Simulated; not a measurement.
A plane-wave DFT run (scalar-relativistic PAW potentials unless the input names others): input and command.

```yaml
crystal:
  lattice:
    - [4.0275741862, 0.0, 0.0]
    - [-2.0137870931, 3.4879815609, 0.0]
    - [0.0, 0.0, 5.1009864015]
  atoms:
    - { symbol: Ni, position: [0.6666666667, 0.3333333333, 0.25] }
    - { symbol: Ni, position: [0.3333333333, 0.6666666667, 0.75] }
    - { symbol: Ni, position: [0.0, 0.0, 0.0] }
    - { symbol: Ni, position: [0.0, 0.0, 0.5] }
    - { symbol: Ge, position: [0.6666666667, 0.3333333333, 0.75] }
    - { symbol: Ge, position: [0.3333333333, 0.6666666667, 0.25] }
basis:
  ecutwfc: 420
kpoints:
  mp_grid: { grid: [12, 12, 8] }
hamiltonian:
  xc: pbe
scf:
  occupations: { method: gaussian, width: 0.1 }
  n_extra_bands: 4
output:
  forces: true
  eigenvalues: true
  stress: true
```

```bash
dft run input.yaml --threads 1 --pin off --max-ram 2560MiB --backend cpu --events-out ev --progress --plain --runs-dir out
```

Abridged log:
```
Basis set: ecut = 420 eV, 1409 PW (Γ), exchange–correlation on 54×54×72 points (8 copies of the dense FFT grid, shifted against one another)
Bands: 54, of which v1, the nominal top of the filled ones, is band 50 counted from 1 (49 counted from 0)
Symmetry: 24 space group operations
k-points: 95 of 1152
SCF iter   1: F=—  HF=-31950.473853 eV  |F-HF|=—  |Δ(HF+E_count)|=         —  Δρ=1.16e-2  dr2=7.06e-2  ethr=1.77e-3  ⟨swp⟩=4.5  Hψ=15855  notcnv=0
SCF iter   2: F=—  HF=-31950.470937 eV  |F-HF|=—  |Δ(HF+E_count)|=   2.92e-3  Δρ=3.90e-3  dr2=8.30e-3  ethr=7.06e-5  ⟨swp⟩=1.8  Hψ=7270  notcnv=0  defer=4
SCF iter   3: F=—  HF=-31950.470587 eV  |F-HF|=—  |Δ(HF+E_count)|=   3.50e-4  Δρ=9.23e-4  dr2=5.69e-4  ethr=8.30e-6  ⟨swp⟩=1.8  Hψ=5483  notcnv=0  defer=4
SCF iter   4: F=—  HF=-31950.470591 eV  |F-HF|=—  |Δ(HF+E_count)|=   4.41e-6  Δρ=2.93e-4  dr2=3.88e-5  ethr=5.69e-7  ⟨swp⟩=2.0  Hψ=8180  notcnv=0  defer=4
SCF iter   5: F=—  HF=-31950.470553 eV  |F-HF|=—  |Δ(HF+E_count)|=   3.79e-5  Δρ=1.97e-4  dr2=2.11e-5  ethr=3.88e-8  ⟨swp⟩=2.1  Hψ=8550  notcnv=0  defer=4
SCF iter   6: F=—  HF=-31950.470550 eV  |F-HF|=—  |Δ(HF+E_count)|=   3.26e-6  Δρ=4.13e-5  dr2=9.08e-7  ethr=2.11e-8  ⟨swp⟩=2.0  Hψ=6549  notcnv=0  defer=4
SCF iter   7: F=—  HF=-31950.470550 eV  |F-HF|=—  |Δ(HF+E_count)|=   7.40e-8  Δρ=1.68e-5  dr2=1.58e-7  ethr=1.00e-10  ⟨swp⟩=6.2  Hψ=23001  notcnv=0
SCF iter   8: F=-31950.470550 eV  HF=-31950.470550 eV  |F-HF|=5.25e-8  |Δ(HF+E_count)|=   2.28e-8  Δρ=5.78e-6  dr2=1.61e-8  ethr=1.00e-10  ⟨swp⟩=4.7  Hψ=20061  notcnv=0
SCF 1 converged in 8 iterations: F = -31950.470550 eV  dr2 = 1.61e-8
SCF converged after 8 iterations
Free energy (F): -31950.470550 eV
Harris-Foulkes:  -31950.470550 eV  (|F-HF|=5.25e-8)
Internal energy: -31950.449919 eV  (E = F + TS)
E sigma→0 (E₀):  -31950.460235 eV
Entropy (-TS):   -0.020631 eV (-3.439 meV/atom)
Fermi energy:    17.417199 eV
--- Forces (eV/Å), atoms counted from 1 ---
  atom   1  Ni     0.00000000     0.00000000     0.00000000
  atom   2  Ni     0.00000000     0.00000000     0.00000000
  atom   3  Ni     0.00000000     0.00000000     0.00000000
  atom   4  Ni     0.00000000     0.00000000     0.00000000
  atom   5  Ge     0.00000000     0.00000000     0.00000000
  atom   6  Ge     0.00000000     0.00000000     0.00000000
--- Stress (GPa, compression-positive) ---
       -0.011102       0.000000       0.000000
        0.000000      -0.011102       0.000000
        0.000000       0.000000       0.007689
  P = ⅓ Tr σ = -0.0048 GPa (-0.048 kbar)
```

Apart from outputs and the relaxation, which only the reference makes, the input differs from a reference run on usual settings in scf.n_extra_bands: not typed → 4. The reference, at the same geometry, ended its own course with pressure 0.00 GPa, largest force 0.000 eV/Å, no gap on the mesh. This run converged in 8 SCF iterations with an energy at zero smearing within 0.01 meV/atom of the reference's, pressure 0.00 GPa, largest force 0.000 eV/Å, no gap on the mesh.

Run times: of two timed runs behind this (inputs of 6 atoms), the shorter took 40 s of wall time and the longer 3.1 min, on one thread (processor not recorded). For example: PBE cell relaxation, 3.1 min. The program was a development build.
